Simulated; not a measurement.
In3SbTe2: competing structures

Level of theory: DFT PBE, scalar-relativistic, plane waves, PAW. All cells share a 420 eV cutoff and Γ-centred k meshes spaced at most about 0.3 Å⁻¹ (about 0.25 or finer for metals, 2π included). No spin polarisation.

Energies over the elements count from the elements' standard structures at the same level, with no fitted energy shifts.

All energies are static (0 K, no zero-point motion). Only the structures computed here compete, so a lower one can exist. For metals, differences of a few meV/atom aren't resolved. Spin–orbit coupling, which can matter for Sb and Te, is left out. The reference form of Te is held partly by dispersion forces, which this level lacks.

Invented guesses and database cells were relaxed alike, and ends that match in structure were merged. ΔE counts from the first row. Coordination counts Sb or Te atoms around In (for each partner element, those within 1.25 times its shortest distance or 1.15 times the sum of covalent radii, where it is the nearest in units of that sum or under 1.3; a plus sign parts groups by distance over the sum of covalent radii; the shortest distance is added where it exceeds 1.18 times the sum of covalent radii). The ends were matched against large subsets of the Crystallography Open Database and the Materials Project, so a missing match doesn't prove that a structure is unreported.

```tsv
#	reached from	type and space group	atoms	Å³/atom	coordination	ΔE (meV/atom)	gap on mesh (eV)	in databases
1	a Materials Project cell	Immm (No. 71)	6	30.2	In 6	0	0.00	Materials Project
2	a Materials Project cell	P-3m1 (No. 164)	6	30.2	In 6	7	0.00	Materials Project
3	random cell	P6/mmm (No. 191)	6	33.7	In 4+2	332	0.00	no match
4	random cell	P6mm (No. 183)	6	32.2	In 4 from 3.3 Å	419	0.00	no match
```

The lowest: Space group Immm (No. 71), orthorhombic, a = 4.418 Å, b = 6.205 Å, c = 13.219 Å. Around In on a site of symmetry mmm lie 2 Sb at 3.10 Å and 4 Te at 3.17 Å; In on a site of symmetry mm2 has 2 Sb at 3.05 Å and 4 Te at 3.11–3.14 Å; Sb is surrounded by 6 In at 3.05–3.10 Å; Te is surrounded by 6 In at 3.11–3.17 Å. Its energy over the elements is −0.21 eV/atom. Whether it is stable depends on the other phases of the system, which aren't compared here. Materials Project cells can be hypothetical, and an observed structure of this formula, if there is one, may be missing.

```yaml
crystal:
  lattice:
    - [-2.20890, 3.10242, 6.60927]
    - [2.20890, -3.10242, 6.60927]
    - [2.20890, 3.10242, -6.60927]
  atoms:
    - { symbol: In, position: [0.00000, 0.00000, 0.00000] }
    - { symbol: In, position: [0.65928, 0.65928, 0.00000] }
    - { symbol: In, position: [0.34072, 0.34072, 0.00000] }
    - { symbol: Sb, position: [0.50000, 0.00000, 0.50000] }
    - { symbol: Te, position: [0.17218, 0.67218, 0.50000] }
    - { symbol: Te, position: [0.82782, 0.32782, 0.50000] }
```

The second: Space group P-3m1 (No. 164), trigonal, a = 4.420 Å, c = 10.718 Å. In on a site of symmetry -3m is surrounded by 6 Te at 3.14 Å; In on a site of symmetry 3m has 3 Sb at 3.05 Å and 3 Te at 3.16 Å; Sb has 6 In at 3.05 Å; around Te lie 6 In at 3.14–3.16 Å. Counting Sb or Te atoms around In, the first and the second both have In 6. Cells relaxed within their symmetry can be saddle points. Some types were kept out of the candidates beforehand, so the set may lack a known form.
